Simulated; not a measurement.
# Calculated with an electronic-structure code: ScCuO₂, relaxation

The command:

```bash
dft run input.yaml --threads 2 --pin off --max-ram 3584MiB --backend cpu --events-out ev --progress --plain --runs-dir out
```

input.yaml:

```yaml
crystal:
  lattice:
    - [3.26404022, 0.0, 0.0]
    - [-1.63202011, 2.82674259, 0.0]
    - [0.0, 0.0, 11.56392392]
  atoms:
    - { symbol: Cu, position: [0.3333, 0.6667, 0.25] }
    - { symbol: Cu, position: [0.6666, 0.3333, 0.75] }
    - { symbol: Sc, position: [0.0, 0.0, 0.0] }
    - { symbol: Sc, position: [0.0, 0.0, 0.5] }
    - { symbol: O, position: [0.3333, 0.6667, 0.08955] }
    - { symbol: O, position: [0.6666, 0.3333, 0.58955] }
    - { symbol: O, position: [0.3333, 0.6667, 0.41045] }
    - { symbol: O, position: [0.6667, 0.3334, 0.91045] }
  symmetry: { tolerance: 0.0003 }
kpoints:
  mp_grid: { grid: [9, 9, 3], shift: [0, 0, 0] }
magnetization:
  spin_polarized: false
scf:
  occupations: { method: fermi_dirac }
  lower_state_search: "off"
hamiltonian:
  pseudopotentials: { kind: paw }
  xc: r2scan
basis:
  ecutwfc: 500
  fft_grid_basis: typed
relax:
  max_steps: 80
  cell: { p_target: 0.0 }
output:
  forces: true
  stress: true
  eigenvalues: true
  bader: true
  populations: true
  elf: true
  write_potential: true
  volumetric_format: npy
  dos:
    e_range: [-12, 8]
    de: 0.05
    projected: { site_lists: { Cu: [Cu], O: [O], Sc: [Sc] } }
  write_density: true
checkpoint:
  read: saved_state
```

Origin of the cell: a database entry, scaled a little.

The smearing width isn't typed, so it takes its default of 0.1 eV.

The saved state is a converged single point of the same cell.

Steps («new basis» is an SCF on plane waves selected anew at the same cell):

```json
{"step": "1", "ΔF (meV/atom)": "0.0", "max force component (eV/Å)": "0.013", "P (GPa)": "-6.94", "volume (Å³)": "106.70", "SCF iterations": "7", "step was": "accepted"}
{"step": "2", "ΔF (meV/atom)": "-13.4", "max force component (eV/Å)": "0.245", "P (GPa)": "-1.52", "volume (Å³)": "102.55", "SCF iterations": "9", "step was": "accepted"}
{"step": "3", "ΔF (meV/atom)": "-14.9", "max force component (eV/Å)": "0.077", "P (GPa)": "-0.03", "volume (Å³)": "101.62", "SCF iterations": "7", "step was": "accepted"}
{"step": "4", "ΔF (meV/atom)": "-15.0", "max force component (eV/Å)": "0.003", "P (GPa)": "0.02", "volume (Å³)": "101.68", "SCF iterations": "5", "step was": "accepted"}
{"step": "5", "ΔF (meV/atom)": "-15.0", "max force component (eV/Å)": "0.003", "P (GPa)": "0.00", "volume (Å³)": "101.68", "SCF iterations": "5", "step was": "accepted"}
{"step": "6", "ΔF (meV/atom)": "-14.6", "max force component (eV/Å)": "0.003", "P (GPa)": "0.00", "volume (Å³)": "101.68", "SCF iterations": "7", "step was": "new basis"}
```

Before:

Space group P6_3/mmc (No. 194); the run's cell has a = 3.264 Å, b = 3.264 Å, c = 11.564 Å, α = 90.00°, β = 90.00°, γ = 120.00°. Shortest distances: Cu–O 1.86 Å, O–Sc 2.15 Å, O–O 2.80 Å, Cu–Cu 3.26 Å, Sc–Sc 3.26 Å, Cu–Sc 3.45 Å.

The relaxed structure.

Space group P6_3/mmc (No. 194); the run's cell has a = 3.216 Å, b = 3.216 Å, c = 11.351 Å, α = 90.00°, β = 90.00°, γ = 120.00°. Shortest distances: Cu–O 1.82 Å, O–Sc 2.12 Å, O–O 2.75 Å, Cu–Cu 3.22 Å, Sc–Sc 3.22 Å, Cu–Sc 3.39 Å.

```yaml
crystal:
  lattice:
    - [3.21613, 0.00000, 0.00000]
    - [-1.60807, 2.78525, 0.00000]
    - [0.00000, 0.00000, 11.35145]
  atoms:
    - { symbol: Cu, position: [0.33333, 0.66667, 0.25000] }
    - { symbol: Cu, position: [0.66667, 0.33333, 0.75000] }
    - { symbol: Sc, position: [0.00000, 0.00000, 0.00000] }
    - { symbol: Sc, position: [0.00000, 0.00000, 0.50000] }
    - { symbol: O, position: [0.33333, 0.66667, 0.08956] }
    - { symbol: O, position: [0.66667, 0.33333, 0.58956] }
    - { symbol: O, position: [0.33333, 0.66667, 0.41044] }
    - { symbol: O, position: [0.66667, 0.33333, 0.91044] }
```

```yaml
Free_energy_lowered_by: 14.6 meV/atom
Volume_change: -4.70 %
Final_pressure: 0.00 GPa
Relaxation_steps_listed: 6
Gap_on_the_mesh: 2.63 eV
```

Caveats: the relaxation held the start's symmetry, so the end may be a saddle point.

The run took 71 s on 2 threads of Intel(R) Xeon(R) 6975P-C (Granite Rapids) (shared host), peak memory 0.78 GiB, from a saved density.
